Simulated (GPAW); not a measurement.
Runs of GPAW 26.7.0 on ErBi. It takes space group Fm-3m (No. 225, cubic). The conventional cell has a = 6.186 Å, b = 6.186 Å, c = 6.186 Å, α = 90.00°, β = 90.00°, γ = 90.00°. Around Bi (site symmetry m-3m) lie 6 Er at 3.09 Å. Er (site symmetry m-3m) is surrounded by 6 Bi at 3.09 Å. 

| spin | fixed moment (μB) | pressure (GPa) | moment (μB) |
| --- | --- | --- | --- |
| collinear, zero start | 0.0 | 5.1 | 0.00 |
| collinear, ferromagnetic start | 1.5 | 5.8 | 1.50 |
| collinear, ferromagnetic start | 3.75 | (b) | 3.75 |
| collinear, ferromagnetic start | 2.25 | 5.4 | 2.25 |
| collinear, ferromagnetic start | 0.75 | (a) | 0.75 |

Alike in all rows: task single point; level PBE; potentials or basis GPAW PAW data sets (gpaw-data 1.2.1), pw; cell as given; k mesh 8 × 8 × 8; cutoff (eV) 800; smearing fermi-dirac 0.05 eV.

Fill in the values left out.

(a) 5.5; (b) 5.3.

Caveats: one-centre terms of the f shell are cut off; the magnetic or orbital state may not be the lowest; the total moment is fixed, so each spin has its own Fermi level; the run has no moments, though such compounds are often magnetic (some runs); a magnetic state may lie lower (some runs).

Cost: 5 timed runs behind this (PBE single point; inputs of 2 atoms) took 1.9 to 3 min of wall time each (median 2.5 min), on one thread of Intel Xeon Platinum 8488C (Sapphire Rapids). The hosts were shared with other jobs.
